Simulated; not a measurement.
**Structures of AlPt: which is lowest?**

Plane-wave DFT with scalar-relativistic PAW potentials, cutoff 500 eV, Γ-centred meshes chosen by cell and gap, Gaussian smearing with energies taken to zero width. Every cell was relaxed (cell and atoms) in a run of its own, within the symmetry of its start. Functional: r2SCAN.

Relaxed structures (starts from databases or built by putting these elements on another compound's sites):
A. P2_13, 8 atoms in the computed cell, a = 4.878 Å; sites (symmetry × multiplicity) Al .3. × 4, Pt .3. × 4; start: database
B. P4/mmm, 2 atoms in the computed cell, a = 3.026 Å, c = 3.148 Å; sites (symmetry × multiplicity) Al 4/mmm × 1, Pt 4/mmm × 1; start: built

Rank them by energy. Could pressure change the order?

```tsv
structure	group	E − E(lowest) (meV/atom)	V (Å³/atom)	gap on mesh (eV)
A	P2_13	0.0	14.51	0.00
B	P4/mmm	126	14.41	0.00
```

A is lowest, 126 meV/atom under B. The two lowest differ in volume by under 3 %, too little for a first-order estimate of what pressure does to that pair (other pairs aren't weighed here); with rigid cells even 3 % in favour of the higher one would need about 46 GPa. Other structures may lie lower than all of these, and vibrations aren't counted.

Spin-orbit coupling is left out, which matters for the bands of heavy elements.

Of two timed runs behind this (r2SCAN cell relaxation; inputs of 2 to 8 atoms), the shorter took 79 s of wall time and the longer 1.8 min, on 1 to 2 threads of Intel Xeon 6975P-C (Granite Rapids) or Intel Xeon Platinum 8259CL (Skylake/Cascade Lake). The hosts were shared with other jobs. The program was a development build.
